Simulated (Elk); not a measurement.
**HgI2: band structure with LDA**

HgI2:

```
Hg I
1.0
     2.36680   -3.70415    0.00000
     2.36680    3.70415    0.00000
     0.00000    0.00000   13.94300
Hg I
2 4
Direct
  0.34140 0.65860 0.50390
  0.65860 0.34140 0.00390
  0.59310 0.40690 0.37110
  0.40690 0.59310 0.87110
  0.08940 0.91060 0.63680
  0.91060 0.08940 0.13680
```

```json
{"Program": "Elk 11.2.3 (patched build)", "Task": "band structure", "Functional": "LDA", "Potentials or basis": "APW+lo", "rgkmax": "8", "k mesh": "7 × 7 × 2", "Occupations": "fermi-dirac, width 0.05 eV", "Spin": "no spin polarisation", "Band path": "G-X-S-R-A-Z-G-Y-X1-A1-T-Y", "tasks": "[0, 21]", "Muffin-tin radii": "I 2.24, Hg 2.41 bohr", "gmaxvr": "14", "lmaxapw": "10", "lmaxo": "10", "nrmtscf": "1.5", "nempty": "8", "epspot": "1e-06", "epsengy": "1e-05", "maxscl": "120", "tforce": "yes"}
```

```yaml
Largest_force: 0.104 eV/Å
Band_gap_on_the_k_mesh: 1.95 eV, indirect (least direct gap 2.08 eV)
Band_gap_along_the_path: 1.88 eV, indirect (least direct gap 2.08 eV)
```

Forces on the atoms (eV/Å):
```
Hg   0.000  0.008  0.003
Hg   0.000 -0.008  0.003
I    0.000 -0.075  0.073
I    0.000  0.075  0.073
I    0.000  0.015 -0.076
I    0.000 -0.015 -0.076
```

Levels at the corners of the path, in eV from the valence-band top:
```tsv
point	band 48	band 49	band 50	band 51	band 52	band 53	band 54	band 55	band 56	band 57
Γ	-0.17	-0.17	-0.13	-0.11	-0.06	2.02	3.17	4.00	4.13	5.24
X	-1.57	-0.88	-0.72	-0.71	-0.09	2.24	2.58	4.98	5.06	5.33
S	-0.66	-0.46	-0.45	-0.30	-0.24	2.18	2.52	4.02	4.12	5.27
R	-0.80	-0.58	-0.58	-0.27	-0.27	2.45	2.45	4.06	4.06	5.18
A	-1.67	-0.80	-0.80	-0.34	-0.34	2.37	2.37	5.03	5.03	5.59
Z	-0.32	-0.14	-0.14	0.00	0.00	2.60	2.60	4.09	4.09	5.27
Γ	-0.17	-0.17	-0.13	-0.11	-0.06	2.02	3.17	4.00	4.13	5.24
Y	-1.22	-0.68	-0.45	-0.23	-0.22	1.88	2.18	4.50	4.95	5.58
X1	-1.57	-0.88	-0.72	-0.71	-0.09	2.24	2.58	4.98	5.06	5.33
A1	-1.67	-0.80	-0.80	-0.34	-0.34	2.37	2.37	5.03	5.03	5.59
T	-1.41	-0.47	-0.47	-0.41	-0.41	2.14	2.14	4.61	4.61	5.82
Y	-1.22	-0.68	-0.45	-0.23	-0.22	1.88	2.18	4.50	4.95	5.58
```

Run time: 5.3 min on 8 threads of Arm Neoverse V1, with other jobs on the host, peak memory 1.4 GiB.

Caveat: spin-orbit coupling is left out, which moves the levels of the heavy elements; some core charge leaks from the spheres. Expect the measured gap to be larger: semilocal functionals such as LDA lack the derivative discontinuity.
